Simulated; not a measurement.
What does the program print for the nuclei with this input?

The cell is a COD entry, atoms as given.

```yaml
crystal:
  lattice:
    - [5.1199999708, 0.0, 0.0]
    - [-2.5599999854, 4.4340500421, 0.0]
    - [0.0, 0.0, 4.12]
  atoms:
    - { symbol: Co, position: [0.833, 0.666, 0.25], spin: 2.0 }
    - { symbol: Co, position: [0.167, 0.833, 0.75], spin: 2.0 }
    - { symbol: Co, position: [0.334, 0.167, 0.25], spin: 2.0 }
    - { symbol: Co, position: [0.167, 0.334, 0.75], spin: 2.0 }
    - { symbol: Co, position: [0.833, 0.167, 0.25], spin: 2.0 }
    - { symbol: Co, position: [0.666, 0.833, 0.75], spin: 2.0 }
    - { symbol: W, position: [0.3333333333, 0.6666666667, 0.25] }
    - { symbol: W, position: [0.6666666667, 0.3333333333, 0.75] }
magnetization:
  spin_polarized: true
kpoints:
  mp_grid: { grid: [10, 10, 11] }
scf:
  occupations: { method: fermi_dirac, width: 0.02 }
hamiltonian:
  xc: pbe
  pseudopotentials: { kind: paw }
output:
  forces: true
  stress: true
  populations: true
  efg: { quadrupole_moments_barn: { Co: 0.42 }, contact_densities: true }
```

```sh
dft run input.yaml --threads 1 --pin off --max-ram 3072MiB --backend cpu --events-out ev --progress --plain --runs-dir out
```

Of the output, the block on the nuclei alone is shown; the set-up, the SCF iterations, energies, forces and stress are cut. One atom of each set with nearly equal values is shown.

```
--- PAW observables at the nuclei: V_zz in 10²¹ V/m², potentials from the cell's mean, atoms counted from 1 ---
  atom   1  Co V_zz =    -1.466676   η = 0.3777   by run symmetry: allowed   C_q = -14.8949 MHz
            electrostatic potential = -3397.027996 V   contact ρ = 114697.737181 e/Å³   contact ρ_s (e/Å³): all electrons -0.752302, valence +0.326621
  atom   7  W  V_zz =    -5.275399   η = 0.0000   by run symmetry: allowed
            electrostatic potential = -14815.317718 V   contact ρ = 8822151.138732 e/Å³   contact ρ_s (e/Å³): all electrons -2.350874, valence -2.284124
```

Hardware: 1 thread of Intel Xeon 6975P-C (Granite Rapids) (x86_64; 16 cores open to the job, memory cap 3.0 GiB, no GPU), a shared host with a load of 0.5 a core. Wall time 99 s, CPU time 99 s, peak memory 1.2 GiB.

The largest force is 0.8 eV/Å, so the atoms aren't at the calculated equilibrium and relaxing them would move these values. The run finds no gap above 0.1 eV (a metal, or nearly one), so the gradients can move by 10 % or more with the k-mesh. Without spin–orbit coupling the gradients at and beside W can be off by some per cent, at some sites by more. With these PAW files V_zz is typically within 2 to 3 % of all-electron values, but misses above 10 % occur on Co. The run lost most of its start moments on Co; a state with other moments may lie lower. The magnetic order is the one that the run reached from its start moments, not necessarily the measured one (the real compound may not order at all).
